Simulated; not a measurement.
**ZnCdTe2: what symmetry allows forces and stress to be**

```yaml
crystal:
  lattice:
    - [2.32352, 1.34148, 7.47464]
    - [-2.32352, 1.34148, 7.47464]
    - [0.00000, -2.68297, 7.47464]
  atoms:
    - { symbol: Zn, position: [0.50712, 0.50712, 0.50712] }
    - { symbol: Cd, position: [0.00402, 0.00402, 0.00402] }
    - { symbol: Te, position: [0.86940, 0.86940, 0.86940] }
    - { symbol: Te, position: [0.36946, 0.36946, 0.36946] }
```

The calculation used DFT PBEsol, scalar-relativistic, plane waves, PAW.

Cutoff 420 eV; k points 9×9×9 on the computed 4-atom cell (Γ-centred); Gaussian smearing, width 0.05 eV; no spin polarisation.

This distorted cell has space group R3m, with 6 operations.

Question: Without a calculation: in which directions can each atom feel a force?

Answer: A force must be left unchanged by every operation that keeps its atom in place, so it lies in the space that those operations leave fixed. Atoms that the group maps onto each other feel forces of one size.
```
atom site symmetry operations at the site equivalent to atom allowed force (Cartesian)
 Zn1             3m                       6                   1   along (0.00, 0.00, 1.00)
 Cd2             3m                       6                   2   along (0.00, 0.00, 1.00)
 Te3             3m                       6                   3   along (0.00, 0.00, 1.00)
 Te4             3m                       6                   4   along (0.00, 0.00, 1.00)
```

That leaves 4 independent force components of 12, tied by 1 condition that the forces sum to zero, so 3 remain. A relaxation in this cell that keeps the symmetry moves the atoms in these directions alone.

Question: And the stress tensor?

Answer: It must be invariant under the point group, which leaves 2 independent components: yz, xz, xy vanish; xx = yy.

Question: Do the computed values obey this?

Answer: Yes. Forces (eV/Å):
```
Zn1  0.000  0.000 -0.498
Cd2  0.000  0.000 -0.459
Te3  0.000  0.000  0.087
Te4  0.000  0.000  0.870
```

Stress (GPa, compression positive, xx yy zz yz xz xy): -3.32 -3.32 -3.71 0.00 0.00 0.00. The program imposes the same operations on density, forces and stress, so this confirms the analysis and is no independent test of the calculation.

Time and hardware: the PBEsol single point behind this (4 atoms in its input) took 43 s of wall time on one thread (processor not recorded). The program was a development build.
